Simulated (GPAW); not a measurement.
The system is Ta2N.

```
CELL_PARAMETERS angstrom
3.11286 0.00000 0.00000
-1.55643 2.69582 0.00000
0.00000 0.00000 4.86984
ATOMIC_POSITIONS crystal
Ta 0.33333 0.66667 0.25471
Ta 0.66667 0.33333 0.74529
N 0.00000 0.00000 0.00000
```

The cell comes from a database or a generator and needn't be the stable form of this composition.

```yaml
Program: GPAW 26.7.0
Task: relaxation of cell and atoms
Functional: PBEsol
Dispersion: D3(BJ)
Potentials_or_basis: PAW data sets generated in the run's folder for this functional
Cutoff: 800 eV
Basis: pw
k_mesh: 7 × 7 × 4
Occupations: fermi-dirac, width 0.05 eV
Spin: no spin polarisation
```

At the start: pressure -15.3 GPa; volume 13.62 Å³/atom.

Q: Where does the relaxation end?

A: Over 6 steps the energy falls by 34.8 meV/atom and the volume is 12.91 Å³/atom (-5.2 %); space group P-3m1 (No. 164, to 0.05 Å).

The path:
| step | energy change (eV) | largest force (eV/Å) | pressure (GPa) | volume (Å³) |
| --- | --- | --- | --- | --- |
| 1 | 0.0000 | 0.2835 | -15.28 | 40.87 |
| 2 | -0.0607 | 0.0997 | -10.24 | 40.11 |
| 3 | -0.1024 | 0.2297 | 0.43 | 38.72 |
| 4 | -0.1038 | 0.1351 | -0.12 | 38.77 |
| 5 | -0.1045 | 0.0016 | -0.13 | 38.74 |
| 6 | -0.1045 | 0.0070 | -0.01 | 38.72 |

Final structure:
```xyz
3
Lattice="3.0621 0.0000 0.0000 -1.5310 2.6518 0.0000 0.0000 0.0000 4.7686" Properties=species:S:1:pos:R:3 pbc="T T T"
Ta    0.0000    1.7679    1.2148
Ta    1.5310    0.8839    3.5537
N     0.0000    0.0000    0.0000
```

Caveat: the real-space grid changes only in steps as the cell moves; pairwise dispersion overbinds metals, which lowers pressure and volume.

Timing: the PBEsol+D3(BJ) cell relaxation behind this (3 atoms in its input) needed 2.3 min of wall time on one thread of Arm Neoverse V2. The host was shared, so the time is rough.
